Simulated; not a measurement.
ScAg₄ under pressure

These are results of DFT PBEsol, scalar-relativistic, plane waves, PAW, not measurements. Run with 420 eV cutoff, 10×10×10 k-mesh, Gaussian smearing of 0.10 eV, no spin polarisation.

The relaxed crystal:

```yaml
crystal:
  lattice:
    - [-3.26157, 3.26157, 2.01876]
    - [3.26157, -3.26157, 2.01876]
    - [3.26157, 3.26157, -2.01876]
  atoms:
    - { symbol: Sc, position: [0.00000, 0.00000, 0.00000] }
    - { symbol: Ag, position: [0.59955, 0.19928, 0.79883] }
    - { symbol: Ag, position: [0.80072, 0.59955, 0.40026] }
    - { symbol: Ag, position: [0.40045, 0.80072, 0.20117] }
    - { symbol: Ag, position: [0.19928, 0.40045, 0.59974] }
```

Cell and atoms are relaxed at each pressure within the symmetry of the start, at zero temperature, so transitions that lower the symmetry aren't seen. The k-mesh given is that at zero pressure and may differ at others. a, b and c are the lengths of the cell vectors above.

```csv
P (GPa),V (Å³/atom),V/V0,a (Å),b (Å),c (Å)
-3,17.67,1.029,5.083,5.083,5.083
0,17.18,1.000,5.035,5.035,5.035
3,16.76,0.975,4.993,4.993,4.993
8,16.17,0.941,4.934,4.934,4.934
15,15.52,0.903,4.867,4.867,4.867
30,14.49,0.843,4.754,4.754,4.754
60,13.16,0.766,4.603,4.603,4.603
```

Problem. What bulk modulus and pressure derivative fit these points?

Solution. A third-order Birch–Murnaghan fit gives B0 = 113 GPa and B0' = 5.1.

Run times: 7 of the runs behind this (inputs of 5 atoms) took 83 s to 4.3 min of wall time each (median 2.4 min), on one thread of Arm Neoverse V1. Among them: PBEsol cell relaxation, 3.3 min. Launch command: `dft run input.yaml --threads 1 --pin off --max-ram 2560MiB --backend cpu --events-out ev --progress --plain --runs-dir out`. The hosts were shared, and the program was a development build.
